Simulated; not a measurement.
## In2O3: competing structures

These are results of DFT r2SCAN, scalar-relativistic, plane waves, PAW, not measurements. All cells share a 500 eV cutoff and Γ-centred k meshes spaced at most 0.3 Å⁻¹ (0.19 for metals, 2π included).

Temperature and zero-point effects are left out. Only the structures computed here compete, so a lower one can exist. No run is spin-polarised.

```csv
#,started from,space group,atoms,V (Å³/atom),ΔE (meV/atom),gap on mesh (eV)
1,database cell,R-3c (No. 167),10,12.8,0,1.80
2,A-type sesquioxide type,P-3m1 (No. 164),5,12.3,148,1.31
```

The lowest structure: Space group R-3c (No. 167), trigonal, a = 5.508 Å, c = 14.562 Å. Around In lie 3 O at 2.13 Å and 3 O at 2.26 Å; O has 2 In at 2.13 Å and 2 In at 2.26 Å. Its energy against the elements is -1.822 eV/atom. The zero of energy is the lowest elemental structures computed at the same level (O₂ as a molecule); no fitted shifts are applied.

```xyz
10
Lattice="2.7539 1.5899 4.8541 -2.7539 1.5899 4.8541 0.0000 -3.1799 4.8541" Properties=species:S:1:pos:R:3 pbc="T T T"
In    0.0000    0.0000    2.0817
In    0.0000    0.0000    5.1995
In    0.0000    0.0000   12.4807
In    0.0000    0.0000    9.3629
O     0.8168   -1.7652    8.4947
O    -1.9371    0.1752    8.4947
O     1.1203    1.5899    8.4947
O    -0.8168    1.7652    6.0677
O    -1.1203   -1.5899    6.0677
O     1.9371   -0.1752    6.0677
```

The second: Space group P-3m1 (No. 164), trigonal, a = 3.421 Å, c = 6.094 Å. Around In lie 3 O at 2.08 Å and 4 O at 2.45–2.54 Å; O on Wyckoff site a (1 atom of the primitive cell) is coordinated by 6 In at 2.45 Å and 6 O at 2.89 Å; O on Wyckoff site d (2 atoms of the primitive cell) has 3 In at 2.08 Å.

Time and hardware: 4 of the runs behind this took 35 s to 8.7 min of wall time each, on one thread of Intel Xeon 6975P-C (Granite Rapids) or Intel Xeon Platinum 8488C (Sapphire Rapids), where recorded. Some hosts were shared, and the program was a development build.
